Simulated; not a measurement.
MnPd:

```
Pd Mn
1.0
     2.87700    0.00000    0.00000
     0.00000    2.87700    0.00000
     0.00000    0.00000    3.58500
Pd Mn
1 1
Direct
  0.50000 0.50000 0.50000
  0.00000 0.00000 0.00000
```

- Program: an electronic-structure code
- Task: relaxation of cell and atoms
- Functional: B3LYP
- Potentials or basis: built-in PAW
- Cutoff: 420 eV (not typed: the program's choice for these potentials)
- k mesh: 5 × 5 × 4
- Occupations: fermi-dirac, width 0.05 eV
- Spin: collinear spin, ferromagnetic start
- Starting moments: [0.0, 4.0] μB

At the start: volume 14.84 Å³/atom.

Problem. Where does the relaxation end?

Solution. It ends after 5 steps and the volume is 16.22 Å³/atom (+9.3 %); space group P4/mmm (No. 123, to 0.05 Å); moment 4.74 μB per cell.

The path:
```
step  energy change (eV)  largest force (eV/Å)  volume (Å³)
   1              0.0000                0.0000        29.67
   2             -0.1388                0.0000        32.23
   3             -0.1548                0.0000        32.50
   4             -0.1549                0.0000        32.44
   5             -0.1575                0.0000        32.44
```

Final structure:
```
Pd Mn
1.0
     3.07243    0.00000    0.00000
     0.00000    3.07243    0.00000
     0.00000    0.00000    3.43601
Pd Mn
1 1
Direct
  0.50000 0.50000 0.50000
  0.00000 0.00000 0.00000
```

Caveat: the k mesh is coarse (spacing up to 0.44 Å⁻¹), so the values aren't converged, least of all with exact exchange; the magnetic or orbital state may not be the lowest; the plane-wave basis is chosen anew once the cell has moved, so the energies of steps on either side of that aren't comparable; the PAW data sets come from PBE, with cores solved anew for the run's functional, which leaves a small shift of forces and pressure.

The B3LYP cell relaxation behind this (2 atoms in its input) took 3.7 min of wall time on one NVIDIA H100 GPU, with 2 threads of AMD EPYC 7R13 (Zen 3). The host was shared with other jobs. The program was a development build.
